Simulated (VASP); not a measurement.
A run of VASP 6.6.1 is set up as follows.

File INCAR:

```
PREC = Accurate ; ENCUT = 600
EDIFF = 1E-7 ; ISMEAR = 1
SIGMA = 0.1 ; LREAL = F
LASPH = T ; NELM = 80
ALGO = Normal ; ISIF = 3
LWAVE = F ; LCHARG = F
IBRION = 2 ; NSW = 90
EDIFFG = -0.005 ; KPAR = 4
```

File KPOINTS:

```
regular mesh
0
Gamma
  8 8 8
```

Contents of POSCAR:

```
CoGe                                    
1.0
    4.5285664189     -0.0000000000     -0.0000000000
   -0.0000000000      4.5285664189     -0.0000000000
    0.0000000000     -0.0000000000      4.5285664189
  Co              Ge            
     4     4
Direct
     0.1387391504439407    0.1387391504439407    0.1387391504439407
     0.3612608495560593    0.8612608495560593    0.6387391504439407
     0.6387391504439407    0.3612608495560593    0.8612608495560593
     0.8612608495560593    0.6387391504439407    0.3612608495560593
     0.8398985846555148    0.8398985846555148    0.8398985846555148
     0.6601014153444852    0.1601014153444850    0.3398985846555150
     0.3398985846555150    0.6601014153444852    0.1601014153444850
     0.1601014153444850    0.3398985846555150    0.6601014153444852
```

Potentials or basis: VASP PAW LDA potentials, release 64 (Co, Ge_d).

Launch:

```sh
$ cat potpaw_LDA.64/Co/POTCAR potpaw_LDA.64/Ge_d/POTCAR > POTCAR
$ mpirun -np 4 vasp_std > vasp.out
```

(1) Predict the band gap on the k mesh.

Results:

(1) none (metal or under the smearing width).

Caveat: the relaxation stopped at its first step, so nothing moved.

The LDA cell relaxation behind this (8 atoms in its input) took 58 s of wall time on 4 MPI ranks of Intel Xeon Platinum 8259CL (Skylake/Cascade Lake). The host was shared, so the time is rough.
